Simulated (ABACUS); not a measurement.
## Tl: equation of state with PBE

Tl:

```
Tl
1.0
     3.45600    0.00000    0.00000
    -1.72800    2.99298    0.00000
     0.00000    0.00000    5.52500
Tl
2
Direct
  0.66667 0.33333 0.75000
  0.33333 0.66667 0.25000
```

| Quantity | Value |
| --- | --- |
| Program | ABACUS 3.10.1 |
| Task | equation of state |
| Functional | PBE |
| Potentials or basis | PseudoDojo NC SR 0.4.1 PBE standard |
| Cutoff | 830 eV |
| Density cutoff | 3320 eV |
| Basis | plane waves |
| k mesh | 9 × 9 × 5 |
| Occupations | fermi-dirac, width 0.05 eV |
| Spin | no spin polarisation |
| Radial cutoff of the potentials (pseudo_rcut) | 10 bohr |
| SCF threshold on the density | 1e-08 |
| Max SCF steps | 100 |
| Eigensolver | dav |
| Mixing | broyden |
| Mixing share | 0.7 |
| Symmetry key | 1 |
| Bands | 17 |

```json
{"Equilibrium volume": "31.50 Å³/atom (rough: see the caveat)", "Bulk modulus at fixed shape and positions": "26 GPa (rough)"}
```

Energy against volume, from the lowest point:
| volume (Å³/atom) | energy (meV/atom) |
| --- | --- |
| 26.860 | 75.06 |
| 27.432 | 54.07 |
| 28.003 | 37.01 |
| 28.575 | 23.43 |
| 29.146 | 12.96 |
| 29.718 | 5.25 |
| 30.289 | 0.00 |

All runs of the series together: 42 s on 4 threads of AMD EPYC 7B13 (Zen 3), on a shared host.

Caveat: the minimum lies near or beyond the end of the volumes run; the cell was scaled at fixed shape and fractional positions, which overstates the stiffness of a crystal with free parameters, most of all of layers and chains. Spin-orbit coupling is left out, which matters for the levels of Tl.
